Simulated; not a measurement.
**GaP: energies, forces and stress near the listed structure**

How do energy, forces, pressure and gap of GaP change under moves of single atoms, further strains and shifts, swapped elements? Each case is one self-consistent run.

Computed with an electronic-structure code (DFT PBE, scalar-relativistic, plane waves, PAW, unless a step's input says otherwise).

2 further runs of the same task are left out: 1 that didn't finish, 1 set aside as unsound or not needed.

### 1 Starting point

Symmetry: F-43m, No. 216, cubic system. The conventional cell has a = 5.451 Å, b = 5.451 Å, c = 5.451 Å, α = 90.00°, β = 90.00°, γ = 90.00°. Ga (site symmetry -43m) has 4 P at 2.36 Å as nearest neighbours. P (site symmetry -43m) has 4 Ga at 2.36 Å as nearest neighbours.

Structure file:

```
Ga P
1.0
     0.00000    2.72525    2.72525
     2.72525    0.00000    2.72525
     2.72525    2.72525    0.00000
Ga P
1 1
Cartesian
  0.0000 0.0000 0.0000
  4.0879 4.0879 4.0879
```

The structure comes from the Crystallography Open Database.

### 2 A single atom displaced

Against the listed cell: atom 2 (P) moved by 0.23 Å.

input.yaml reads:

```yaml
crystal:
  lattice:
    - [0.0, 2.72525, 2.72525]
    - [2.72525, 0.0, 2.72525]
    - [2.72525, 2.72525, 0.0]
  atoms:
    - { symbol: Ga, position: [0.0, 0.0, 0.0] }
    - { symbol: P, position: [0.705736171, 0.7803091459, 0.8008026787] }
basis:
  ecutwfc: 420
kpoints:
  mp_grid: { grid: [8, 8, 8] }
hamiltonian:
  xc: pbe
scf:
  occupations: { method: gaussian, width: 0.02 }
output:
  forces: true
  stress: true
  eigenvalues: true
```

The run is started by

```
$ dft run input.yaml --threads 1 --pin off --max-ram 1331MiB --backend cpu --events-out ev --progress --plain --runs-dir out
```

Log (excerpt; [...] marks lines left out):

```text
Warning: RAYON_NUM_THREADS=1 ignored (pool sized by the plan → 1); use --threads N
[...]
Pseudopotentials: kind: paw
Pseudopotential: Ga, paw, valence charge 13, recommended cutoff 420 eV (normal), Ga.paw
Pseudopotential: P, paw, valence charge 5, recommended cutoff 420 eV (normal), P.paw
Functional definition: PBE
[...]
Crystal: 2 atoms, lattice volume = 40.481 Å³
Basis set: ecut = 420 eV, 749 PW (Γ), exchange–correlation on 54×54×54 points (8 copies of the dense FFT grid, shifted against one another)
Bands: 13, of which v1, the nominal top of the filled ones, is band 9 counted from 1 (8 counted from 0)
Symmetry: 1 space group operations
Space group: P1 (ITA 1), of the structure as read, at distance tolerance 3.4e-5 Å
k-points: 260 of 512 (time reversal used)
[...]
SCF iter   1: F=—  HF=-4539.302820 eV  |F-HF|=—  |Δ(HF+E_count)|=         —  Δρ=1.50e-3  dr2=1.00e-3  ethr=1.77e-3  ⟨swp⟩=6.4  Hψ=23193  notcnv=0
[...]
SCF iter   7: F=-4539.301512 eV  HF=-4539.301512 eV  |F-HF|=1.40e-8  |Δ(HF+E_count)|=   6.24e-8  Δρ=8.19e-6  dr2=1.44e-8  ethr=5.56e-10  ⟨swp⟩=6.0  Hψ=16506  notcnv=0
[...]
SCF converged after 7 iterations
Free energy (F): -4539.301512 eV
[...]
E sigma→0 (E₀):  -4539.301512 eV
Fermi energy:    7.916596 eV
[...]
--- Forces (eV/Å), atoms counted from 1 ---
  atom   1  Ga     2.12367994    -0.06790732    -0.29255939
  atom   2  P     -2.12366258     0.06790825     0.29255733
[...]
--- Stress (GPa, compression-positive) ---
        2.786469      -0.934006      -0.150276
       -0.934006       4.977320       6.940907
       -0.150276       6.940907       4.914096
  P = ⅓ Tr σ = 4.2260 GPa (42.260 kbar)
--- Band table (eV; the first three rows and the last of 260) ---
  k-point 0: bands = ["-7.6045", "-7.5794", "-7.5208", "-7.4514", "-7.4485", "-5.4010", "6.3270", "7.1668", "7.6023", "8.9046", "10.7886", "10.8723", "11.4598"]
[...]
```

Run time: 36 s. Hardware: 1 thread of an x86-64 CPU, shared host; peak memory 0.47 GiB.

### 3 A distortion that keeps the symmetry

What differs from the listed cell: strain xx, yy, zz, yz, xz, xy = +2.5, +2.5, +2.5, +0.0, +0.0, +0.0 %.

input.yaml reads:

```yaml
crystal:
  lattice:
    - [0.0, 2.7946076125, 2.7946076125]
    - [2.7946076125, 0.0, 2.7946076125]
    - [2.7946076125, 2.7946076125, 0.0]
  atoms:
    - { symbol: Ga, position: [0.0, 0.0, 0.0] }
    - { symbol: P, position: [0.75, 0.75, 0.75] }
basis:
  ecutwfc: 420
kpoints:
  mp_grid: { grid: [8, 8, 8] }
hamiltonian:
  xc: pbe
scf:
  occupations: { method: gaussian, width: 0.02 }
output:
  forces: true
  stress: true
  eigenvalues: true
```

The run is started by

```
$ dft run input.yaml --threads 1 --pin off --max-ram 1331MiB --backend cpu --events-out ev --progress --plain --runs-dir out
```

Log (excerpt; [...] marks lines left out):

```text
Warning: RAYON_NUM_THREADS=1 ignored (pool sized by the plan → 1); use --threads N
[...]
[... 4 set-up lines as earlier in the session ...]
[...]
Crystal: 2 atoms, lattice volume = 43.651 Å³
Basis set: ecut = 420 eV, 869 PW (Γ), exchange–correlation on 54×54×54 points (8 copies of the dense FFT grid, shifted against one another)
Bands: 13, of which v1, the nominal top of the filled ones, is band 9 counted from 1 (8 counted from 0)
Symmetry: 24 space group operations
Space group: F-43m (ITA 216), of the structure as read, at distance tolerance 3.5e-5 Å
k-points: 29 of 512 (time reversal used)
[...]
SCF iter   1: F=—  HF=-4539.538573 eV  |F-HF|=—  |Δ(HF+E_count)|=         —  Δρ=1.55e-3  dr2=1.56e-3  ethr=1.77e-3  ⟨swp⟩=6.5  Hψ=2537  notcnv=0
[...]
SCF iter   6: F=-4539.537922 eV  HF=-4539.537922 eV  |F-HF|=1.02e-8  |Δ(HF+E_count)|=   4.33e-7  Δρ=1.12e-5  dr2=2.87e-8  ethr=5.56e-10  ⟨swp⟩=7.0  Hψ=1976  notcnv=0
[...]
SCF converged after 6 iterations
Free energy (F): -4539.537922 eV
[...]
E sigma→0 (E₀):  -4539.537922 eV
Fermi energy:    6.778629 eV
[...]
--- Forces (eV/Å), atoms counted from 1 ---
  atom   1  Ga    -0.00000000    -0.00000000    -0.00000000
  atom   2  P      0.00000000     0.00000000     0.00000000
[...]
--- Stress (GPa, compression-positive) ---
       -3.118987       0.000000      -0.000000
        0.000000      -3.118987       0.000000
       -0.000000       0.000000      -3.118987
  P = ⅓ Tr σ = -3.1190 GPa (-31.190 kbar)
--- Band table (eV; the first three rows and the last of 29) ---
  k-point 0: bands = ["-8.2563", "-8.2563", "-8.2563", "-8.1778", "-8.1778", "-5.7802", "6.1702", "6.1702", "6.1702", "7.3867", "10.0663", "10.0663", "10.0663"]
[...]
```

Run time: 5.2 s. Hardware: 1 thread of an x86-64 CPU, shared host; peak memory 0.32 GiB.

### 4 A run with other settings

input.yaml: that of step 3 with these lines changed.

```diff
@@ -16,5 +16,7 @@
   occupations: { method: gaussian, width: 0.02 }
+  mixing: { algorithm: anderson, beta: 0.001, ndim: 1 }
+  max_iter: 75
 output:
   forces: true
+  eigenvalues: true
   stress: true
-  eigenvalues: true
```

The run is started by

```
$ dft run input.yaml --threads 1 --pin off --max-ram 1331MiB --backend cpu --events-out ev --progress --plain --runs-dir out
```

Log (excerpt; [...] marks lines left out):

```text
Warning: RAYON_NUM_THREADS=1 ignored (pool sized by the plan → 1); use --threads N
[...]
[... 4 set-up lines as earlier in the session ...]
[...]
Crystal: 2 atoms, lattice volume = 43.651 Å³
Basis set: ecut = 420 eV, 869 PW (Γ), exchange–correlation on 54×54×54 points (8 copies of the dense FFT grid, shifted against one another)
Bands: 13, of which v1, the nominal top of the filled ones, is band 9 counted from 1 (8 counted from 0)
[... 2 set-up lines as earlier in the session ...]
k-points: 29 of 512 (time reversal used)
[...]
SCF iter  35: F=-4539.537922 eV  HF=-4539.537922 eV  |F-HF|=8.56e-9  |Δ(HF+E_count)|=  8.19e-11  Δρ=4.36e-6  dr2=1.18e-8  ethr=6.53e-11  ⟨swp⟩=2.7  Hψ=1484  notcnv=0
[...]
SCF converged after 35 iterations
Free energy (F): -4539.537922 eV
[...]
E sigma→0 (E₀):  -4539.537922 eV
Fermi energy:    6.778601 eV
[...]
--- Forces (eV/Å), atoms counted from 1 ---
  atom   1  Ga    -0.00000000     0.00000000    -0.00000000
  atom   2  P      0.00000000     0.00000000     0.00000000
[...]
--- Stress (GPa, compression-positive) ---
       -3.118870       0.000000      -0.000000
        0.000000      -3.118870       0.000000
        0.000000       0.000000      -3.118870
  P = ⅓ Tr σ = -3.1189 GPa (-31.189 kbar)
--- Band table (eV; the first three rows and the last of 29) ---
  k-point 0: bands = ["-8.2562", "-8.2562", "-8.2562", "-8.1778", "-8.1778", "-5.7802", "6.1702", "6.1702", "6.1702", "7.3866", "10.0663", "10.0663", "10.0663"]
[...]
```

It took 17 s on 1 thread of an x86-64 CPU, shared host; peak memory 0.34 GiB.

### 5 Checking the result

The program finished normally. That alone doesn't make the input a sound one.

Look at the input: scf.mixing.algorithm is anderson; scf.mixing.beta is 0.001; scf.mixing.ndim is 1. The risk: mixing too weak. The residual crept for many cycles and then fell at once, which so weak a step can't do by itself: the program changed its mixing. Several mixing settings were changed at once, so this run can't tell how much each is to blame.

The way back: delete scf.mixing.algorithm, scf.mixing.beta and scf.mixing.ndim (the default then holds).

| run | ending | energy change | pressure (GPa) | gap (eV) | force (eV/Å) | cycles | time |
| --- | --- | --- | --- | --- | --- | --- | --- |
| step 3 | converged | 0 | -3.1 | 1.22 | 0.00 | 6 | 5.2 s |
| altered | converged | 0.0 meV/atom | -3.1 | 1.22 | 0.00 | 35 | 17 s |

The changed mixing doesn't alter the result here (within 0.5 meV/atom). Cost: 35 SCF cycles against 6, 17 s against 5.2 s.

### 6 One element swapped, cell strained: P → As, first probe

The change: As takes all sites of P, and lengths are scaled by 1.031 as a first guess of the size; strain xx, yy, zz, yz, xz, xy = +2.5, +2.5, +2.5, +0.0, +0.0, +0.0 %.

input.yaml reads:

```yaml
crystal:
  lattice:
    - [0.0, 2.8815735056, 2.8815735056]
    - [2.8815735056, 0.0, 2.8815735056]
    - [2.8815735056, 2.8815735056, 0.0]
  atoms:
    - { symbol: Ga, position: [0.0, 0.0, 0.0] }
    - { symbol: As, position: [0.75, 0.75, 0.75] }
basis:
  ecutwfc: 420
kpoints:
  mp_grid: { grid: [6, 6, 6] }
hamiltonian:
  xc: pbe
scf:
  occupations: { method: gaussian, width: 0.1 }
output:
  forces: true
  stress: true
  eigenvalues: true
```

The run is started by

```
$ dft run input.yaml --threads 1 --pin off --max-ram 1331MiB --backend cpu --events-out ev --progress --plain --runs-dir out
```

Log (excerpt; [...] marks lines left out):

```text
[...]
SCF converged after 8 iterations
Free energy (F): -8639.834786 eV
[...]
E sigma→0 (E₀):  -8639.834441 eV
Entropy (-TS):   -0.000692 eV (-0.346 meV/atom)
Fermi energy:    7.508491 eV
[...]
--- Forces (eV/Å), atoms counted from 1 ---
  atom   1  Ga    -0.00000000     0.00000000     0.00000000
  atom   2  As     0.00000000    -0.00000000    -0.00000000
[...]
--- Stress (GPa, compression-positive) ---
       -0.510937      -0.000000      -0.000000
        0.000000      -0.510937       0.000000
       -0.000000       0.000000      -0.510937
  P = ⅓ Tr σ = -0.5109 GPa (-5.109 kbar)
--- Band table (eV; the first three rows and the last of 16) ---
  k-point 0: bands = ["-27.6356", "-27.6356", "-27.6356", "-27.6278", "-27.6278", "-7.2684", "-7.2684", "-7.2684", "-7.2029", "-7.2029", "-4.8982", "7.4319", "7.4319", "7.4319", "7.5231", "11.1476", "11.1476", "11.1476"]
[...]
```

It took 5.9 s on 1 thread of an x86-64 CPU, shared host; peak memory 0.33 GiB.

### 7 One element swapped, cell strained: P → As

input.yaml: that of step 6 with these lines changed.

```diff
@@ -11,3 +11,3 @@
 kpoints:
-  mp_grid: { grid: [6, 6, 6] }
+  mp_grid: { grid: [10, 10, 10] }
 hamiltonian:
@@ -15,3 +15,3 @@
 scf:
-  occupations: { method: gaussian, width: 0.1 }
+  occupations: { method: gaussian, width: 0.01 }
 output:
```

The run is started by

```
$ dft run input.yaml --threads 1 --pin off --max-ram 1331MiB --backend cpu --events-out ev --progress --plain --runs-dir out
```

Log (excerpt; [...] marks lines left out):

```text
Warning: RAYON_NUM_THREADS=1 ignored (pool sized by the plan → 1); use --threads N
[...]
[... 2 set-up lines as earlier in the session ...]
Pseudopotential: As, paw, valence charge 15, recommended cutoff 420 eV (normal), As.paw
[... 1 set-up line as earlier in the session ...]
[...]
Crystal: 2 atoms, lattice volume = 47.854 Å³
Basis set: ecut = 420 eV, 941 PW (Γ), exchange–correlation on 60×60×60 points (8 copies of the dense FFT grid, shifted against one another)
Bands: 18, of which v1, the nominal top of the filled ones, is band 14 counted from 1 (13 counted from 0)
[... 1 set-up line as earlier in the session ...]
Space group: F-43m (ITA 216), of the structure as read, at distance tolerance 3.6e-5 Å
k-points: 47 of 1000 (time reversal used)
[...]
SCF iter   1: F=—  HF=-8639.859773 eV  |F-HF|=—  |Δ(HF+E_count)|=         —  Δρ=1.91e-3  dr2=3.09e-3  ethr=1.77e-3  ⟨swp⟩=6.0  Hψ=3960  notcnv=0
[...]
SCF iter   6: F=-8639.858815 eV  HF=-8639.858815 eV  |F-HF|=1.58e-8  |Δ(HF+E_count)|=   1.05e-7  Δρ=7.17e-6  dr2=2.11e-8  ethr=3.57e-10  ⟨swp⟩=5.0  Hψ=3817  notcnv=0
[...]
SCF converged after 6 iterations
Free energy (F): -8639.858815 eV
[...]
E sigma→0 (E₀):  -8639.858815 eV
Fermi energy:    7.470574 eV
[...]
--- Forces (eV/Å), atoms counted from 1 ---
  atom   1  Ga    -0.00000000     0.00000000    -0.00000000
  atom   2  As     0.00000000     0.00000000    -0.00000000
[...]
--- Stress (GPa, compression-positive) ---
       -0.560463       0.000000      -0.000000
        0.000000      -0.560463       0.000000
       -0.000000       0.000000      -0.560463
  P = ⅓ Tr σ = -0.5605 GPa (-5.605 kbar)
--- Band table (eV; the first three rows and the last of 47) ---
  k-point 0: bands = ["-27.6556", "-27.6556", "-27.6556", "-27.6479", "-27.6479", "-7.2665", "-7.2665", "-7.2665", "-7.2008", "-7.2008", "-4.9067", "7.4231", "7.4231", "7.4231", "7.5169", "11.1452", "11.1452", "11.1452"]
[...]
```

It took 10 s on 1 thread of an x86-64 CPU, shared host; peak memory 0.37 GiB.

### 8 Changed: starting moments, spin_polarized true

input.yaml: that of step 7 with these lines changed.

```diff
@@ -6,4 +6,4 @@
   atoms:
-    - { symbol: Ga, position: [0.0, 0.0, 0.0] }
-    - { symbol: As, position: [0.75, 0.75, 0.75] }
+    - { symbol: Ga, position: [0.0, 0.0, 0.0], spin: 0.2 }
+    - { symbol: As, position: [0.75, 0.75, 0.75], spin: 0.2 }
 basis:
@@ -18,3 +18,5 @@
   forces: true
+  eigenvalues: true
   stress: true
-  eigenvalues: true
+magnetization:
+  spin_polarized: true
```

The run is started by

```
$ dft run input.yaml --threads 1 --pin off --max-ram 1331MiB --backend cpu --events-out ev --progress --plain --runs-dir out
```

Log (excerpt; [...] marks lines left out):

```text
Warning: RAYON_NUM_THREADS=1 ignored (pool sized by the plan → 1); use --threads N
[...]
[... 4 set-up lines as earlier in the session ...]
[...]
Crystal: 2 atoms, lattice volume = 47.854 Å³
Basis set: ecut = 420 eV, 941 PW (Γ), exchange–correlation on 60×60×60 points (8 copies of the dense FFT grid, shifted against one another)
Bands: 19, of which v1, the nominal top of the filled ones, is band 14 counted from 1 (13 counted from 0)
[... 2 set-up lines as earlier in the session ...]
Magnetic group: BNS 216.74 (UNI 1576), of the structure as read, at distance tolerance 3.6e-5 Å
k-points: 47 of 1000 (time reversal used)
[...]
Starting moments: Σ|m| = 0.4 μB on 2 of 2 sites
[...]
WARN: the starting moments were not kept: the SCF closed with an absolute magnetisation of 2.8e-6 μB, where they sum to 0.4 μB in size (2 sites). That is at most 0.1 of that sum. Measured as dr2_m measures the in/out step, that magnetisation stands 8.4e-13 eV from none, at or under the [...]
SCF converged after 13 iterations
Magnetization: 0.0000 μB (14.0000 up, 14.0000 down)
Absolute magnetization: 0.0000 μB (∫|ρ↑−ρ↓|, with the PAW one-centre terms)
Spin contamination: 0.0000 ħ² per cell (⟨S²⟩ above its minimum at these occupations)
Per-site moments (μB) at R_I (Å): [(-5.551120804039448e-7, 1.0294002917227343), (8.651509700741538e-7, 1.0294002917227343)]
Free energy (F): -8639.858815 eV
[...]
E sigma→0 (E₀):  -8639.858815 eV
Fermi energy:    7.470594 eV
[...]
--- Forces (eV/Å), atoms counted from 1 ---
  atom   1  Ga    -0.00000000     0.00000000     0.00000000
  atom   2  As     0.00000000    -0.00000000    -0.00000000
[...]
--- Stress (GPa, compression-positive) ---
       -0.560083       0.000000      -0.000000
       -0.000000      -0.560083       0.000000
       -0.000000       0.000000      -0.560083
  P = ⅓ Tr σ = -0.5601 GPa (-5.601 kbar)
--- Band table (eV; the first three rows and the last of 94) ---
  k-point 0 ↑: bands = ["-27.6553", "-27.6553", "-27.6553", "-27.6475", "-27.6475", "-7.2666", "-7.2666", "-7.2666", "-7.2008", "-7.2008", "-4.9066", "7.4231", "7.4231", "7.4231", "7.5169", "11.1452", "11.1452", "11.1452", "14.8422"]
[...]
```

Wall time 29 s (1 thread of an x86-64 CPU, shared host); peak memory 0.41 GiB.

| run | ending | energy change | pressure (GPa) | gap (eV) | force (eV/Å) | cycles | time |
| --- | --- | --- | --- | --- | --- | --- | --- |
| step 7 | converged | 0 | -0.6 | 0.09 | 0.00 | 6 | 10 s |
| variant | converged | 0.0 meV/atom | -0.6 | 0.09 | 0.00 | 13 | 29 s |

With the changed spin polarisation the energy stays within 0.5 meV/atom: no moment survives, so both runs end on the same non-magnetic state.

### 9 Summary of results

```
step                                        case  energy (meV/atom)  pressure (GPa)  largest force (eV/Å)  gap on the mesh (eV)
   2                     a single atom displaced               +0.0             4.2                  2.14                  0.63
   3        a distortion that keeps the symmetry             -118.2            -3.1                  0.00                  1.22
   7  one element swapped, cell strained: P → As                n/a            -0.6                  0.00                  0.09
```

Energies are counted from step 2, with the smearing taken to zero. Other atoms or functionals have another zero of energy (n/a). 

In words: Among the distorted cells of the listed formula and level the largest force, 2.14 eV/Å, comes in step 2, shared by 2 atoms. Among the distorted cells of the listed formula and level the gap runs from 0.63 eV to 1.22 eV.

These are semilocal Kohn-Sham gaps, which aren't the measured quantity. Such gaps usually fall short of the measured ones.
